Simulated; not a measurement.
## N interstitial in InP

All numbers below come from an electronic-structure code, DFT PBE, scalar-relativistic, plane waves, PAW. Run with 420 eV cutoff, 3×3×3 k-mesh, Gaussian smearing of 0.01 eV, collinear spin in charge 0, -2 alone.

Host crystal, relaxed:

```yaml
crystal:
  lattice:
    - [4.20628, 0.00000, 0.00000]
    - [-2.10314, 3.64274, 0.00000]
    - [0.00000, 0.00000, 6.90505]
  atoms:
    - { symbol: In, position: [0.66667, 0.33333, 0.50017] }
    - { symbol: In, position: [0.33333, 0.66667, 0.00017] }
    - { symbol: P, position: [0.66667, 0.33333, 0.87483] }
    - { symbol: P, position: [0.33333, 0.66667, 0.37483] }
```

Supercell of 16 atoms, rows in host cell vectors: 0 0 -1; 0 -2 0; -2 0 0. Atoms relax at the host's cell, keeping the symmetry that the supercell leaves at the site. The cell is small, so energies carry finite-size errors of tenths of an eV. The host's Kohn–Sham gap is 0.50 eV. Atoms are taken from and returned to the elements' standard states. Charged cells are corrected for image charges with the computed static dielectric tensor (mean 14.2) and aligned with the host's potential at far atoms (alignment terms reach 0.40 eV; the program doubts the alignment in some charges, where it is up to 0.40 eV). No band-filling term is added, and the Fermi level counts from the host's valence band top.

Defect: N interstitial at (0.000, 0.000, 0.179) of the host cell.

(1) What is the formation energy of the neutral defect?

(2) Does the neutral defect carry a moment, and how do its surroundings relax?

(3) Charges 0, -1, -2 were computed. Which is stable where in the gap?

Answers

(1) 4.98 eV.

(2) It changes the cell's moment by 3.00 μB. The nearest neighbours before are 3 In at 2.72 Å, 3 P at 2.78 Å, 3 P at 3.21 Å; after relaxation the atoms near the site are 3 In at 2.52 Å, 3 P at 3.00 Å, 3 P at 3.05 Å; the largest move is 0.35 Å.

(3) Among the charges computed the stable one is 0 at the valence band top and stays so across the gap. In charge -1, -2 the cell has partly filled bands: a level of the defect may be part filled, the carrier may sit in the host's bands, or levels may cross between the k points, so transitions that involve it are doubtful. Other sites of the defect weren't tried. Levels between neighbouring charges: (0/-1) 0.71 eV, (-1/-2) 0.67 eV.

Time and hardware: 7 of the runs behind this took 4 s to 2.5 min of wall time each (median 31 s), on 1 to 4 threads of Intel Xeon Platinum 8375C (Ice Lake) or Intel Xeon at 2.5 GHz (Skylake/Cascade Lake), where recorded. Among them: PBE single point (16 atoms), 15 s on 4 threads; PBE relaxation (3 runs, 17 atoms), 80 s to 2.5 min each on 4 threads. Launch command of the longest: `dft run input.yaml --threads 4 --pin off --max-ram 10240MiB --backend cpu --events-out ev --progress --plain --runs-dir out`. The times give a sense of scale, and aren't a controlled comparison. Some machines were shared with other jobs. The program was a development build.
